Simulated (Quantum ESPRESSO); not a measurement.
Write the native input for Quantum ESPRESSO 7.5 that does the following.

* Task: band structure
* Functional: PBEsol
* Potentials or basis: PseudoDojo 0.4 FR PBEsol standard
* Cutoff: 1116 eV
* Density cutoff: 4463 eV
* k mesh: 10 × 10 × 8
* Occupations: fermi-dirac, width 0.05 eV
* Spin: spin-orbit coupling, no magnetisation
* Mixing beta: 0.5
* Most SCF iterations: 120
* SCF threshold: 6e-10 Ry

The system is NbB2.

```
CELL_PARAMETERS angstrom
3.08600 0.00000 0.00000
-1.54300 2.67255 0.00000
0.00000 0.00000 3.30600
ATOMIC_POSITIONS crystal
Nb 0.00000 0.00000 0.00000
B 0.66667 0.33333 0.50000
B 0.33333 0.66667 0.50000
```

These files were run (other wordings do the same):

pw.in

```
&CONTROL
  calculation = 'scf'
  prefix = 'pwscf'
  outdir = './tmp'
  pseudo_dir = './pseudo'
  tprnfor = .true.
  tstress = .true.
  disk_io = 'low'
/
&SYSTEM
  ibrav = 0
  celldm(1) = 8
  nat = 3
  ntyp = 2
  ecutwfc = 82
  nbnd = 32
  occupations = 'smearing'
  smearing = 'fd'
  degauss = 0.00367493
  noncolin = .true.
  lspinorb = .true.
/
&ELECTRONS
  conv_thr = 6d-10
  electron_maxstep = 120
  mixing_beta = 0.5
/
ATOMIC_SPECIES
Nb    92.9064 Nb.upf
B     10.8100 B.upf
CELL_PARAMETERS alat
  0.7289618525744   0.0000000000000   0.0000000000000
 -0.3644809262872   0.6312994827242   0.0000000000000
  0.0000000000000   0.0000000000000   0.7809293210016
ATOMIC_POSITIONS crystal
Nb     0.0000000000    0.0000000000    0.0000000000
B      0.6666666667    0.3333333333    0.5000000000
B      0.3333333333    0.6666666667    0.5000000000
K_POINTS automatic
10 10 8 0 0 0
```

bands.in

```
&CONTROL
  calculation = 'bands'
  prefix = 'pwscf'
  outdir = './tmp'
  pseudo_dir = './pseudo'
  disk_io = 'low'
  verbosity = 'high'
/
&SYSTEM
  ibrav = 0
  celldm(1) = 8
  nat = 3
  ntyp = 2
  ecutwfc = 82
  nbnd = 32
  occupations = 'smearing'
  smearing = 'fd'
  degauss = 0.00367493
  noncolin = .true.
  lspinorb = .true.
/
&ELECTRONS
  conv_thr = 1d-08
  electron_maxstep = 120
  mixing_beta = 0.5
  diago_full_acc = .true.
  startingwfc = 'random'
/
ATOMIC_SPECIES
Nb    92.9064 Nb.upf
B     10.8100 B.upf
CELL_PARAMETERS alat
  0.7289618525744   0.0000000000000   0.0000000000000
 -0.3644809262872   0.6312994827242   0.0000000000000
  0.0000000000000   0.0000000000000   0.7809293210016
ATOMIC_POSITIONS crystal
Nb     0.0000000000    0.0000000000    0.0000000000
B      0.6666666667    0.3333333333    0.5000000000
B      0.3333333333    0.6666666667    0.5000000000
K_POINTS crystal
60
 0.0000000000  0.0000000000  0.0000000000 1
 0.0714285714  0.0000000000  0.0000000000 1
 0.1428571429  0.0000000000  0.0000000000 1
 0.2142857143  0.0000000000  0.0000000000 1
 0.2857142857  0.0000000000  0.0000000000 1
 0.3571428571  0.0000000000  0.0000000000 1
 0.4285714286  0.0000000000  0.0000000000 1
 0.5000000000  0.0000000000  0.0000000000 1
 0.4444444444  0.1111111111  0.0000000000 1
 0.3888888889  0.2222222222  0.0000000000 1
 0.3333333333  0.3333333333  0.0000000000 1
 0.2916666667  0.2916666667  0.0000000000 1
 0.2500000000  0.2500000000  0.0000000000 1
 0.2083333333  0.2083333333  0.0000000000 1
 0.1666666667  0.1666666667  0.0000000000 1
 0.1250000000  0.1250000000  0.0000000000 1
 0.0833333333  0.0833333333  0.0000000000 1
 0.0416666667  0.0416666667  0.0000000000 1
 0.0000000000  0.0000000000  0.0000000000 1
 0.0000000000  0.0000000000  0.0833333333 1
 0.0000000000  0.0000000000  0.1666666667 1
 0.0000000000  0.0000000000  0.2500000000 1
 0.0000000000  0.0000000000  0.3333333333 1
 0.0000000000  0.0000000000  0.4166666667 1
 0.0000000000  0.0000000000  0.5000000000 1
 0.0714285714  0.0000000000  0.5000000000 1
 0.1428571429  0.0000000000  0.5000000000 1
 0.2142857143  0.0000000000  0.5000000000 1
 0.2857142857  0.0000000000  0.5000000000 1
 0.3571428571  0.0000000000  0.5000000000 1
 0.4285714286  0.0000000000  0.5000000000 1
 0.5000000000  0.0000000000  0.5000000000 1
 0.4583333333  0.0833333333  0.5000000000 1
 0.4166666667  0.1666666667  0.5000000000 1
 0.3750000000  0.2500000000  0.5000000000 1
 0.3333333333  0.3333333333  0.5000000000 1
 0.2962962963  0.2962962963  0.5000000000 1
 0.2592592593  0.2592592593  0.5000000000 1
 0.2222222222  0.2222222222  0.5000000000 1
 0.1851851852  0.1851851852  0.5000000000 1
 0.1481481481  0.1481481481  0.5000000000 1
 0.1111111111  0.1111111111  0.5000000000 1
 0.0740740741  0.0740740741  0.5000000000 1
 0.0370370370  0.0370370370  0.5000000000 1
 0.0000000000  0.0000000000  0.5000000000 1
 0.5000000000  0.0000000000  0.5000000000 1
 0.5000000000  0.0000000000  0.4166666667 1
 0.5000000000  0.0000000000  0.3333333333 1
 0.5000000000  0.0000000000  0.2500000000 1
 0.5000000000  0.0000000000  0.1666666667 1
 0.5000000000  0.0000000000  0.0833333333 1
 0.5000000000  0.0000000000  0.0000000000 1
 0.3333333333  0.3333333333  0.0000000000 1
 0.3333333333  0.3333333333  0.0714285714 1
 0.3333333333  0.3333333333  0.1428571429 1
 0.3333333333  0.3333333333  0.2142857143 1
 0.3333333333  0.3333333333  0.2857142857 1
 0.3333333333  0.3333333333  0.3571428571 1
 0.3333333333  0.3333333333  0.4285714286 1
 0.3333333333  0.3333333333  0.5000000000 1
```

Potentials or basis: PseudoDojo 0.4 FR PBEsol standard.

Launch:

```sh
$ OMP_NUM_THREADS=1 mpirun -n 2 pw.x -nk 2 -in pw.in > pw.out
$ OMP_NUM_THREADS=1 mpirun -n 2 pw.x -nk 2 -in bands.in > bands.out
```

Results of the run:

| Item | Value |
| --- | --- |
| Pressure | 1.2 GPa |
| Band gap on the k mesh | none (metal or under the smearing width) |

It took 2.9 min on 2 MPI ranks on Arm Neoverse V1 (shared host), peak memory 0.34 GiB a rank.
